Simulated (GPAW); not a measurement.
**ScIn3 in GPAW: convergence with k mesh**

Crystal: ScIn3.

```
CELL_PARAMETERS angstrom
4.46000 0.00000 0.00000
0.00000 4.46000 0.00000
0.00000 0.00000 4.46000
ATOMIC_POSITIONS crystal
In 0.50000 0.50000 0.00000
In 0.50000 0.00000 0.50000
In 0.00000 0.50000 0.50000
Sc 0.00000 0.00000 0.00000
```

| Quantity | Value |
| --- | --- |
| Program | GPAW 26.7.0 |
| Task | convergence study |
| Functional | PBE |
| Potentials or basis | GPAW PAW data sets (gpaw-data 1.2.1) |
| Cutoff | 600 eV |
| Basis | pw |
| k mesh | 2 × 2 × 2 |
| Occupations | fermi-dirac, width 0.05 eV |
| Spin | no spin polarisation |

These are the settings of the first run; the series varies k mesh, with any setting tied to it.

Hardware: 1 thread of Arm Neoverse V2, on a shared host.

```csv
k mesh,"energy less the tightest run, at zero smearing (meV/atom)",pressure (GPa),SCF cycles,CPU time (s),peak memory (GiB)
2 × 2 × 2,137.98,4.63,10,11,0.18
3 × 3 × 3,43.30,2.23,10,11,0.18
4 × 4 × 4,-5.19,3.59,10,22,0.2
5 × 5 × 5,-0.40,2.56,10,22,0.2
6 × 6 × 6,-6.38,2.90,10,42,0.22
7 × 7 × 7,6.00,2.78,10,42,0.22
8 × 8 × 8,0.00,2.85,10,73,0.25
```

Against the tightest run, the pressure stays within 0.1 GPa from 6 × 6 × 6 on. Not settled before the last step: the energy (to 1 meV/atom). Meshes of other sizes hit other points, so gaps and Fermi surfaces needn't settle smoothly. The tightest run that finished is the yardstick and may itself not be fully converged.
